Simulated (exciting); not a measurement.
Something may be wrong with this exciting sodium calculation of BAs.

The input input.xml:

```xml
<input>
  <title>BAs</title>
  <structure speciespath="./" tshift="false" cartesian="true">
    <crystal scale="1.88972612463">
      <basevect>0.000000000000 2.388500000000 2.388500000000</basevect>
      <basevect>2.388500000000 0.000000000000 2.388500000000</basevect>
      <basevect>2.388500000000 2.388500000000 0.000000000000</basevect>
    </crystal>
    <species speciesfile="As.xml" rmt="2">
      <atom coord="6.754189842002 6.796703542586 6.761781735449"/>
    </species>
    <species speciesfile="B.xml" rmt="1.45">
      <atom coord="-0.016804173190 0.042355724204 -0.003498048408"/>
    </species>
  </structure>
  <groundstate do="fromscratch" ngridk="5 5 5" rgkmax="6.5" gmaxvr="14" lmaxapw="10" lmaxmat="10" lmaxvr="8" xctype="GGA_PBE" stype="Fermi-Dirac" swidth="0.00367493" nempty="10" ValenceRelativity="iora*" epsengy="1e-06" epspot="1e-06" maxscl="50" tforce="true" outputlevel="normal"/>
  <relax method="bfgs" epsforce="0.0005" maxsteps="30" outputlevel="normal"/>
</input>
```

Potentials or basis: all-electron LAPW+lo, shipped species files, valence relativity iora*.

Launch:

```console
$ OMP_NUM_THREADS=1 exciting_smp
```

Output:

```text
Parser ERROR: 'Fermi-Dirac                                                                     ' is not valid selection for stype
```

Problem. Diagnose the run.

Solution. The program refused the input. The input holds a flaw that was put in on purpose: smearing word that the schema lacks (stype = Fermi-Dirac).

Run time: the PBE relaxation behind this (2 atoms in its input) lasted 0.01 s of wall time on one thread of Arm Neoverse V2. The host was shared with other jobs.
